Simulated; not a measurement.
**Bands of FeSe**

```yaml
crystal:
  lattice:
    - [3.63600, 0.00000, 0.00000]
    - [-1.81800, 3.14887, 0.00000]
    - [0.00000, 0.00000, 5.94600]
  atoms:
    - { symbol: Fe, position: [0.00000, 0.00000, 0.00000] }
    - { symbol: Fe, position: [0.00000, 0.00000, 0.50000] }
    - { symbol: Se, position: [0.33333, 0.66667, 0.25000] }
    - { symbol: Se, position: [0.66667, 0.33333, 0.75000] }
```

Atoms are numbered in the order listed.

The cell is COD entry 9015076, as deposited and not checked against the literature; nothing was relaxed.

Runs of this kind can end on a higher state of the open shell or of the magnetic order, so this needn't be the ground state of the method.

All numbers below come from DFT, PBE, all-electron LAPW, scalar-relativistic.

The runs use a Γ-centred 13×13×7 k mesh, Fermi–Dirac smearing of 0.05 eV, basis error target 1 meV/atom, spin-polarised from start moments Fe1 3, Fe2 3 μB, ending with a cell moment of 5.78 μB.

Points in fractions of the reciprocal vectors of this cell: Γ (0, 0, 0), M (0.5, 0, 0), K (0.333, 0.333, 0), A (0, 0, 0.5), L (0.5, 0, 0.5), H (0.333, 0.333, 0.5). The path joins them by straight lines in the order Γ–M–K–Γ–A–L–H–A–L; legs that retrace an earlier one aren't tabulated. Energies are in eV from the Fermi level.

Task: Metal or insulator at this level of theory?

Result: No gap opens: metallic or semimetallic.

Task: Tabulate bands 34 to 41 of the spin-down channel, counted from the lowest band of the run, along the path.

Result: 
```
k (1/Å)  point  band 34  band 35  band 36  band 37  band 38  band 39  band 40  band 41
   0.00      Γ    -1.10    -1.03    -0.81    -0.81    -0.42    -0.42     0.20     0.20
   0.14           -1.38    -1.18    -0.56    -0.48    -0.39    -0.18     0.20     0.33
   0.29           -1.91    -1.21    -0.37    -0.30    -0.13    -0.08     0.19     0.81
   0.43           -2.33    -1.26    -0.21    -0.16    -0.11     0.09     0.17     1.24
   0.57           -2.66    -1.35    -0.18    -0.03     0.00     0.15     0.17     1.16
   0.71           -2.91    -1.46    -0.25     0.12     0.13     0.16     0.17     1.00
   0.86           -3.06    -1.55    -0.32     0.12     0.14     0.24     0.29     0.81
   1.00      M    -3.11    -1.59    -0.35     0.11     0.13     0.27     0.34     0.72
   1.08           -3.29    -1.45    -0.35     0.11     0.12     0.27     0.35     0.72
   1.16           -3.64    -1.17    -0.32     0.10     0.11     0.25     0.39     0.70
   1.24           -3.74    -0.89    -0.29     0.07     0.10     0.23     0.47     0.67
   1.33           -3.87    -0.65    -0.24     0.04     0.08     0.18     0.59     0.63
   1.41           -3.97    -0.46    -0.19    -0.01     0.06     0.12     0.58     0.73
   1.49           -3.98    -0.33    -0.14    -0.05     0.04     0.06     0.53     0.91
   1.57      K    -4.05    -0.27    -0.09    -0.09     0.03     0.03     0.51     1.10
   1.74           -3.81    -0.43    -0.15    -0.04     0.04     0.13     0.57     0.80
   1.90           -3.49    -0.68    -0.18     0.02     0.09     0.20     0.40     0.93
   2.07           -3.09    -0.90    -0.16     0.08     0.13     0.13     0.15     1.14
   2.23           -2.62    -1.05    -0.12    -0.08    -0.03     0.10     0.14     1.26
   2.40           -2.06    -1.13    -0.26    -0.24    -0.10    -0.08     0.18     0.99
   2.56           -1.46    -1.16    -0.49    -0.45    -0.38    -0.14     0.20     0.39
   2.73      Γ    -1.10    -1.03    -0.81    -0.81    -0.42    -0.42     0.20     0.20
   2.80           -1.22    -0.96    -0.80    -0.80    -0.33    -0.33     0.23     0.23
   2.88           -1.47    -0.86    -0.78    -0.78    -0.20    -0.20     0.35     0.35
   2.95           -1.74    -0.75    -0.74    -0.74    -0.17    -0.17     0.58     0.58
   3.03           -2.01    -0.68    -0.68    -0.61    -0.21    -0.21     0.71     0.88
   3.10           -2.26    -0.61    -0.61    -0.44    -0.28    -0.28     0.46     1.20
   3.18           -2.50    -0.53    -0.53    -0.36    -0.36    -0.25     0.21     1.51
   3.25      A    -2.71    -0.44    -0.44    -0.44    -0.44    -0.03    -0.03     1.81
   3.40           -2.74    -0.47    -0.47    -0.43    -0.43     0.06     0.06     1.62
   3.54           -2.83    -0.55    -0.55    -0.38    -0.38     0.27     0.27     1.28
   3.68           -2.96    -0.67    -0.67    -0.29    -0.29     0.49     0.49     1.04
   3.82           -3.11    -0.77    -0.77    -0.15    -0.15     0.54     0.54     1.12
   3.97           -3.23    -0.82    -0.82     0.01     0.01     0.49     0.49     1.32
   4.11           -3.31    -0.83    -0.83     0.15     0.15     0.47     0.47     1.17
   4.25      L    -3.34    -0.83    -0.83     0.22     0.22     0.46     0.46     1.11
   4.33           -3.35    -0.80    -0.80     0.22     0.22     0.45     0.45     1.04
   4.42           -3.36    -0.74    -0.74     0.23     0.23     0.41     0.41     0.94
   4.50           -3.37    -0.66    -0.66     0.25     0.25     0.36     0.36     0.84
   4.58           -3.37    -0.58    -0.58     0.25     0.25     0.33     0.33     0.77
   4.66           -3.37    -0.52    -0.52     0.21     0.21     0.37     0.37     0.71
   4.75           -3.37    -0.48    -0.48     0.17     0.17     0.42     0.42     0.66
   4.83      H    -3.37    -0.47    -0.47     0.16     0.16     0.45     0.45     0.63
   4.99           -3.37    -0.51    -0.51     0.18     0.18     0.36     0.36     0.72
   5.16           -3.38    -0.58    -0.58     0.05     0.05     0.39     0.39     0.82
   5.32           -3.38    -0.62    -0.62    -0.16    -0.16     0.54     0.54     0.85
   5.49           -3.23    -0.60    -0.60    -0.32    -0.32     0.59     0.59     0.86
   5.65           -2.92    -0.54    -0.54    -0.40    -0.40     0.35     0.35     1.16
   5.82           -2.75    -0.47    -0.47    -0.43    -0.43     0.08     0.08     1.57
   5.98      A    -2.71    -0.44    -0.44    -0.44    -0.44    -0.03    -0.03     1.81
```

Cost: the run behind this (4 atoms in its input) took 5.4 min on one thread of Arm Neoverse V1. Command: `dft run input.yaml --threads 1 --pin off --max-ram 6144MiB --backend cpu --events-out ev --progress --plain --runs-dir out`. The host was shared, and the program was a development build.
